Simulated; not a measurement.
Fixed-spin-moment curve of VPt2

VPt2 is taken as a measured crystal structure (space group Immm), 3 atoms in the cell. Source: COD entry 1538092; the sample's temperature and pressure aren't taken into account, and it need not be the stable phase.

```
Pt V
1.0
    -1.36500    1.90000    4.16150
     1.36500   -1.90000    4.16150
     1.36500    1.90000   -4.16150
Pt V
2 1
Direct
  0.34100 0.34100 0.00000
  0.65900 0.65900 0.00000
  0.00000 0.00000 0.00000
```

Site labels below count the atoms in this order, from 1.

Theory: DFT, PBE, PAW, plane waves, scalar-relativistic (development build ahead of 0.2.0).

- Plane-wave cutoff: 420 eV
- k-point mesh: 8×10×12 (Γ-centred)
- Occupations: Gaussian smearing, 0.1 eV
- Valence electrons: 49

Site moments are integrals over atomic spheres and don't add up to the total.

The mesh has less symmetry than the lattice, which lowers the symmetry of the run.

Each run fixes N↑ − N↓ and starts with that moment spread in parallel over the V atoms; no search for lower states follows. Energies are free energies per cell above the lowest run, the runs with a free moment included. A row is the solution that its start led to, not a proven minimum at that M. The run at M = 0 starts without moments and gives the spin-unpolarised solution. The cell holds one magnetic atom, so only parallel order fits; orders in a larger cell may lie lower. The program warns that the SCF threshold is loose for stress, so pressures can be off by 0.1 GPa or more.

The run at M = 0.60 μB took 37 s on 2 threads of Arm Neoverse V2, on a shared host, peak memory 0.98 GiB.

```
fixed M (μB/cell)  F − F(lowest) (meV/cell)  moments of V3 (μB)  pressure (GPa)
             0.00                         0                0.00             5.9
             0.15                         2                0.12             5.9
             0.30                         9                0.23             6.0
             0.45                        21                0.35             6.2
             0.60                        40                0.46             6.5
             0.75                        64                0.58             6.8
             0.90                        92                0.70             7.2
             1.05                       125                0.82             7.7
             1.20                       162                0.93             8.2
```

The lowest fixed-moment run is the one at M = 0.00 μB (0 meV). With the constraint released: “usual moment scaled by 0.1, free total moment [V3 0.20 μB]” ends at 0.00 μB, 0 meV; “usual moment, free total moment [V3 2.00 μB]” ends at 0.00 μB, 0 meV. The k-mesh has less symmetry than the lattice, and differences of a few meV aren't converged.
